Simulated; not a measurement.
**EuGe2 (P-3m1): exact exchange against the cheap answer**

One table from this session's results is given with a row withheld; the runs are named, their logs left out.

Method: DFT at several levels, plane waves, PAW.

2 further runs of the same task are left out: 2 set aside as unsound or not needed.

### The starting structure

The structure is trigonal, space group P-3m1 (No. 164). Conventional cell: a = 4.125 Å, b = 4.125 Å, c = 4.790 Å, α = 90.00°, β = 90.00°, γ = 120.00°. Eu (site symmetry -3m) is surrounded by 6 Ge at 3.07 Å. Around Ge (site symmetry 3m) lie 3 Ge at 2.56 Å.

Coordinates:

```cif
data_structure
_symmetry_space_group_name_H-M 'P-3m1'
_symmetry_Int_Tables_number 164
_cell_length_a 4.1249
_cell_length_b 4.1249
_cell_length_c 4.7899
_cell_angle_alpha 90.000
_cell_angle_beta 90.000
_cell_angle_gamma 120.000
_cell_volume 70.58
loop_
_atom_site_label
_atom_site_type_symbol
_atom_site_symmetry_multiplicity
_atom_site_Wyckoff_symbol
_atom_site_fract_x
_atom_site_fract_y
_atom_site_fract_z
_atom_site_occupancy
Eu1 Eu 1 a 0.00000 0.00000 0.00000 1
Ge1 Ge 2 d 0.66667 0.33333 0.59693 1
```

An earlier run on this cell at PBE+U (U_eff = 6 eV on Eu 4f) gave 3.09 GPa at 23.526 Å³/atom (6×6×6 mesh), no gap, moments in the atoms' spheres Eu 6.88 μB. The cell is compressed at this level.

The cell stays fixed from here on.

Levels to run, all on a 6×6×4 mesh: PBE with U = 6 eV on Eu 4f; PBE; HSE06 form (fraction 0.2); HSE06 form (fraction 0.35, screening 0.3 Å⁻¹); PBE0 form (fraction 0.1); Hartree–Fock. Hardware: 4 threads of Arm Neoverse V1, shared host.

The first run:

input.yaml

```yaml
crystal:
  lattice:
    - [4.1248700087, 0.0, 0.0]
    - [-2.0624350044, 3.5722422148, 0.0]
    - [0.0, 0.0, 4.7898835038]
  atoms:
    - { symbol: Eu, position: [0.0, 0.0, 0.0], spin: 7.57 }
    - { symbol: Ge, position: [0.6666666667, 0.3333333333, 0.5969324851] }
    - { symbol: Ge, position: [0.3333333333, 0.6666666667, 0.4030675149] }
basis:
  ecutwfc: 420
  ecutrho_ratio: 4
kpoints:
  mp_grid: { grid: [6, 6, 4] }
hamiltonian:
  xc: pbe
  hubbard: { sites: [{ species: Eu, l: f, u_eff: 6.0 }] }
scf:
  occupations: { method: gaussian, width: 0.05 }
  lower_state_search: "off"
output:
  forces: true
  stress: true
  eigenvalues: true
  populations: true
  hubbard: { sites: [{ species: Eu, l: f }] }
  write_density: true
  write_potential: true
  elf: true
  volumetric_format: npy
magnetization:
  spin_polarized: true
checkpoint:
  read: start.run
  write: ck
  compress: false
  write_wavefunctions: false
  write_every: 100000
```

It reads its starting density from start.run, saved by an earlier run on this cell.

Launch:

```
$ dft run input.yaml --threads 4 --pin off --max-ram 6144MiB --backend cpu --events-out ev --progress --plain --runs-dir out
```

Among the steps run: PBE with U = 6 eV on Eu 4f; PBE; HSE06 form (fraction 0.2); HSE06 form (fraction 0.35, screening 0.3 Å⁻¹); PBE0 form (fraction 0.1); Hartree–Fock.

One of the session's tables, all rows but one given; the rest of the session is left out.

It belongs to the step «The sweep». 

```
                                        level  pressure (GPa)  largest spin moment (μB)
                   PBE with U = 6 eV on Eu 4f             3.1                      6.88
                                          PBE             1.4                      6.75
                    HSE06 form (fraction 0.2)             1.8                      6.87
HSE06 form (fraction 0.35, screening 0.3 Å⁻¹)               ?                         ?
                     PBE0 form (fraction 0.1)             1.6                      6.82
                                 Hartree–Fock            10.0                      7.01
```

Estimate the missing values for HSE06 form (fraction 0.35, screening 0.3 Å⁻¹).

As computed: pressure (GPa): 2.1; largest spin moment (μB): 6.92. In the column «pressure (GPa)» it lies between HSE06 form (fraction 0.2) (1.8) and PBE with U = 6 eV on Eu 4f (3.1).

To keep in mind: «metal» means no gap on the mesh; bands that overlap can still move apart without opening one. Gaps are over this coarse mesh alone, and total energies of different levels can't be compared. The program warned that the SCF threshold is loose for the stress of this hybrid run. For a metal under a hybrid functional this mesh is coarse. Warnings in the runs' records: filled band counts differ across k points, stress scf threshold loose, stability check not made, stress exchange threshold loose.

Run times: 7 timed runs behind this (inputs of 3 atoms) took 3 s to 2.5 min of wall time each (median 76 s), on 4 threads of Arm Neoverse V1. Among them: PBE+U single point, 3 s; PBE single point, 4.2 s; PBE+U fixed-volume relaxation, 47 s; Hartree-Fock single point, 2.5 min. This isn't a like-for-like benchmark. The machines were shared, so the times are rough. The program was a development build.
